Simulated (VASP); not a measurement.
Wanted: the native input for a VASP 6.6.1 run.

```
Task                   : single point
Functional             : LDA
Potentials or basis    : VASP PAW LDA potentials, release 64 (Rb_sv, H)
Cutoff                 : 520 eV
k mesh                 : 5 × 5 × 5
Occupations            : gaussian, width 0.01 eV
Spin                   : no spin polarisation
Dipole correction      : no
Further INCAR settings : ALGO = Normal; EDIFF = 1e-06; NBANDS = 12
```

The structure of RbH lies in POSCAR:

```
RbH
1.0
    0.0000000000      3.0582216604      3.0582216604
    3.0582216604      0.0000000000      3.0582216604
    3.0582216604      3.0582216604      0.0000000000
Rb H
1 1
Direct
    0.0000000000      0.0000000000      0.0000000000
    0.5000000000      0.5000000000      0.5000000000
```

The input as run:

INCAR

```
PREC = Accurate
ENCUT = 520
EDIFF = 1E-6
ISMEAR = 0
SIGMA = 0.01
LREAL = F
LASPH = T
NELM = 100
ALGO = Normal
ISIF = 2
LWAVE = F
LCHARG = F
NBANDS = 12
```

KPOINTS

```
Automatic mesh
0
Gamma
  5 5 5
```

Potentials or basis: VASP PAW LDA potentials, release 64 (Rb_sv, H).

The run is started by

```bash
$ cat potpaw_LDA.64/Rb_sv/POTCAR potpaw_LDA.64/H/POTCAR > POTCAR
$ mpirun -np 1 vasp_std > vasp.out
```

It gave:

The pressure is -1.8 GPa and the band gap on the k mesh is 3.08 eV, indirect (least direct gap 3.19 eV).

Caveat: an odd mesh through Γ misses points on the zone boundary, where band edges often lie.

Wall time 2.9 s on 1 thread of Intel(R) Xeon(R) 6975P-C (Granite Rapids), with other jobs on the host, peak memory 0.15 GiB.
